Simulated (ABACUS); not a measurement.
TmAs:

```
Tm As
1.0
     0.00000    2.85550    2.85550
     2.85550    0.00000    2.85550
     2.85550    2.85550    0.00000
Tm As
1 1
Direct
  0.00000 0.00000 0.00000
  0.50000 0.50000 0.50000
```

| Item | Value |
| --- | --- |
| Program | ABACUS 3.10.1 |
| Task | single point |
| Functional | PBE |
| Potentials or basis | PseudoDojo NC SR 0.4.1 PBE standard, lanthanides 3+ (f in core) |
| Cutoff | 1143 eV |
| Density cutoff | 4572 eV |
| Basis | plane waves |
| k mesh | 8 × 8 × 8 |
| Occupations | fermi-dirac, width 0.05 eV |
| Spin | collinear spin, ferromagnetic start |
| Starting moments | [1.0, 1.0] μB |

On this cell: largest force zero by symmetry; net moment 0.00 μB per cell; band gap on the k mesh none (metal or under the smearing width).

The same run follows on a disturbed copy (atoms moved at random, drawn with an rms of 0.05 Å):

```
Tm As
1.0
     0.00000    2.85550    2.85550
     2.85550    0.00000    2.85550
     2.85550    2.85550    0.00000
Tm As
1 1
Direct
  0.00515 0.00559 0.99381
  0.47859 0.50637 0.50229
```

Task: What does the disturbed cell give?

Result: The energy (extrapolated to zero smearing) moves by +12.0 meV/atom; largest force 0.502 eV/Å; net moment 0.00 μB per cell; band gap on the k mesh none (metal or under the smearing width).

Forces on the atoms (eV/Å):
```
Tm   0.140 -0.275 -0.396
As  -0.140  0.275  0.396
```

Caveats: the magnetic or orbital state may not be the lowest; all typed moments are zero, and the program then starts from 1 μB on every atom; spin-orbit coupling is left out, which moves the levels of the heavy elements; the 4f electrons are frozen in the core as for a trivalent ion, so they carry no moment and show no levels.

Cost: of two timed runs behind this (PBE single point; inputs of 2 atoms), the shorter took 20 s of wall time and the longer 2.6 min, on 4 MPI ranks of Intel Xeon Platinum 8488C (Sapphire Rapids). Launch command: `OMP_NUM_THREADS=1 mpirun -np 4 abacus > log`. The hosts were shared, so the times are rough.
